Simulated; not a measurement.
CsI, DFT, r2SCAN, PAW with the program's default frozen-core files, scalar-relativistic, run on 1 thread of Intel(R) Xeon(R) 6975P-C (Granite Rapids) on a shared host.

Structure from Materials Project entry mp-1056920 (possibly hypothetical), not relaxed further.

Command: `dft run input.yaml --threads 1 --pin off --max-ram 2048MiB --backend cpu --events-out ev --progress --plain --runs-dir out`

```yaml
crystal:
  lattice:
    - [4.665212, 0.0, 0.0]
    - [0.0, 4.665212, 0.0]
    - [0.0, 0.0, 4.665212]
  atoms:
    - { symbol: Cs, position: [0.0, 0.0, 0.0] }
    - { symbol: I, position: [0.5, 0.5, 0.5] }
kpoints:
  mp_grid: { grid: [4, 4, 4] }
scf:
  occupations: { method: fermi_dirac, width: 0.02 }
hamiltonian:
  xc: r2scan
  pseudopotentials: { kind: paw }
output:
  forces: true
  stress: true
  eigenvalues: true
  efg: { contact_densities: true }
```

Q: How large is the problem that the program sets up?

A: 10 irreducible k-points, 2553 plane waves at Γ, 17 bands.

Q: Estimate the wall time and the peak memory.

A: 3.8 s of wall time for 6 SCF iterations, with a peak of 0.64 GiB. Times on shared machines scatter by tens of per cent.
